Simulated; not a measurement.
# NbCoO4: input and output

The input, for the program (plane waves, PAW):

```yaml
crystal:
  lattice:
    - [0.0, 3.731569, 0.0]
    - [6.036304, -1.865785, 0.0]
    - [1.959875, 0.0, -6.17832]
  atoms:
    - { symbol: Co, position: [0.1947, 0.3894, 0.1998] }
    - { symbol: Co, position: [0.8053, 0.6106, 0.8002] }
    - { symbol: Nb, position: [0.1026, 0.2052, 0.7678] }
    - { symbol: Nb, position: [0.8974, 0.7948, 0.2322] }
    - { symbol: O, position: [0.263, 0.526, 0.857] }
    - { symbol: O, position: [0.737, 0.474, 0.143] }
    - { symbol: O, position: [0.36, 0.72, 0.202] }
    - { symbol: O, position: [0.64, 0.28, 0.798] }
    - { symbol: O, position: [0.059, 0.118, 0.133] }
    - { symbol: O, position: [0.941, 0.882, 0.867] }
    - { symbol: O, position: [0.137, 0.274, 0.488] }
    - { symbol: O, position: [0.863, 0.726, 0.512] }
  symmetry: { tolerance: 0.0003 }
kpoints:
  mp_grid: { grid: [6, 6, 3], shift: [0, 0, 0] }
  band_path:
    path:
      - [0.0, 0.0, 0.0]
      - [0.55257642, -0.27628821, 0.0]
      - [0.44742358, -0.72371179, 0.0]
      - [0.0, -0.5, 0.0]
      - [0.0, 0.0, 0.0]
      - [0.0, -0.5, -0.5]
      - [0.47703365, -0.73851682, -0.5]
      - [0.52296635, -0.26148318, -0.5]
      - [0.0, 0.0, -0.5]
      - [0.0, 0.0, 0.0]
      - [0.5, -0.5, -0.5]
    npoints: 7
magnetization:
  spin_polarized: false
scf:
  occupations: { method: fermi_dirac, width: 0.0498 }
  lower_state_search: "off"
  max_iter: 200
hamiltonian:
  pseudopotentials: { kind: paw }
  xc: r2scan
basis:
  ecutwfc: 500
  fft_grid_basis: typed
output:
  forces: true
  stress: true
  eigenvalues: true
  populations: true
  elf: true
  write_potential: true
  volumetric_format: npy
  dos:
    e_range: [-12, 8]
    de: 0.05
    projected: { site_lists: { Co: [Co], Nb: [Nb], O: [O] } }
  write_density: true
checkpoint:
  read: saved_state
```

Command:

```sh
dft run input.yaml --threads 1 --pin off --max-ram 2560MiB --backend cpu --events-out ev --progress --plain --runs-dir out
```

The run starts from an earlier solution of this cell. 

Parts of the output:

```
Pseudopotentials: kind: paw
Pseudopotential: Co, paw, valence charge 17, recommended cutoff 500 eV (meta_gga), Co.paw
Pseudopotential: Nb, paw, valence charge 13, recommended cutoff 500 eV (meta_gga), Nb.paw
Pseudopotential: O, paw, valence charge 6, recommended cutoff 500 eV (meta_gga), O.paw
Functional definition: r2SCAN
  exchange = r2scan_x(k0 = k0, k1 = k1, a1 = a1)
  correlation = r2scan_c
Crystal: 12 atoms, lattice volume = 139.166 Å³
Basis set: ecut = 500 eV, 3513 PW (Γ), exchange–correlation on 120×192×192 points (64 copies of the dense FFT grid, shifted against one another)
Bands: 66, of which v1, the nominal top of the filled ones, is band 54 counted from 1 (53 counted from 0)
Symmetry: 4 space group operations
Space group: C2/m (ITA 12), of the structure as read, at distance tolerance 1.6e-3 Å
k-points: 34 of 108
Initial density: read from a saved state, or passed on in memory by an earlier SCF of this step, an earlier step, the calling program or the single point that the run made first
Functional: x = r2scan, c = r2scan; τ floored in thin density (d = 2e-4 eV/Å³)
Free energy (F): -23943.6224 eV
Harris-Foulkes:  -23943.6224 eV  (|F-HF|=1.42e-8)
Internal energy: -23943.6223 eV  (E = F + TS)
E sigma→0 (E₀):  -23943.6224 eV
Entropy (-TS):    0.0000 eV (-0.002 meV/atom)
Fermi energy:    9.5242 eV
--- Per-component energies (eV) ---
  E_band       = -1300.0877
  E_kinetic    = 3101.8121
  E_local      = -14191.0317  (includes V_loc(G=0)·N_el)
  E_nonlocal   = 1518.8063
  E_hartree    = 5717.0831
  E_xc         = -1240.5430
  E_vxc        = -1774.9261  (∫ρ·V_xc dr)
  E_paw        = -10495.5847  (= ΣΔE_a)
  E_vpaw       = -1501.0519  (= ΣTr[D̂ρ^β])
  E_aug_tail   = 0.0085  (compensation charges beyond the density's cutoff)
  E_vtau       = 112.1415  (kinetic-family band-sum trace: ∫τ·v_τ [+ j·A + Jᵃ·Aᵃ] dr)
  E_ewald      = -8352.9422
  E_core_change = -1.2308  (= ΣΔE_core)
  E_smearing   =  0.0000  (= −TS)
--- Forces (eV/Å), atoms counted from 1 ---
  atom   1  Co     2.1502     0.0000     3.4540
  atom   2  Co    -2.1502     0.0000    -3.4540
  atom   3  Nb     0.7870     0.0000    -1.8395
  atom   4  Nb    -0.7870     0.0000     1.8395
  atom   5  O      0.6064     0.0000     0.1843
  atom   6  O     -0.6064     0.0000    -0.1843
  atom   7  O     -0.8627     0.0000    -0.1909
  atom   8  O      0.8627     0.0000     0.1909
  atom   9  O     -0.0686     0.0000    -0.3061
  atom  10  O      0.0686     0.0000     0.3061
  atom  11  O     -0.3178     0.0000     2.0721
  atom  12  O      0.3178     0.0000    -2.0721
--- Stress (GPa, compression-positive) ---
        2.5114       0.0000      -0.1777
        0.0000       7.1967       0.0000
       -0.1777       0.0000       9.1398
  P = ⅓ Tr σ = 6.2826 GPa (62.826 kbar)
--- Löwdin populations: 12 sites ---
  site symbol       q [e]
     0     Co     15.7542
     1     Co     15.7542
     2     Nb     11.4107
     3     Nb     11.4107
     4      O      6.7500
     5      O      6.7500
     6      O      6.6675
     7      O      6.6675
     8      O      6.6478
     9      O      6.6478
    10      O      6.5284
    11      O      6.5284
  spilling = 0.0045 (of n_electrons = 108.0000)
```

Absolute energies hang on the potentials; compare differences alone.

Origin: a database entry at a rescaled volume. Caveats: no spin polarisation, so a magnetic state may lie lower; forces this large suggest misplaced atoms in the database entry; atoms or cell far from equilibrium.

Timing: the run behind this (12 atoms in its input) took 68 s on one thread (processor not recorded). The program was a development build.
